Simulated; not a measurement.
MnPt:

```
Pt Mn
1.0
     2.83000    0.00000    0.00000
     0.00000    2.83000    0.00000
     0.00000    0.00000    3.66000
Pt Mn
1 1
Direct
  0.50000 0.50000 0.50000
  0.00000 0.00000 0.00000
```

Base run:

| Item | Value |
| --- | --- |
| Program | unnamed code |
| Functional | PBEsol |
| Potentials or basis | all-electron LAPW, scalar-relativistic |
| Cutoff | 266 eV |
| Density cutoff | 1063 eV |
| Basis error allowed | 0.001 eV/atom |
| k mesh | 9 × 9 × 7 |
| Occupations | fermi-dirac, width 0.05 eV |
| Spin | collinear spin, ferromagnetic start |
| Starting moments | [0.0, 4.0] μB |

Its results: pressure -4.1 GPa.

Problem. The run is repeated on the same cell with these changes: spin from collinear spin, ferromagnetic start to no spin polarisation. What comes out?

Solution. Pressure -28.9 GPa.

Caveats: the pressure on the cell as given is tens of GPa (some runs).

Not every run made on this cell is shown here.

Wall-clock times with 2 atoms in the input: PBEsol single point, 12 s; PBEsol band structure, 30 s. They ran on 2 threads of Arm Neoverse V2. The times give a sense of scale, and aren't a controlled comparison. The hosts were shared, and the program was a development build.
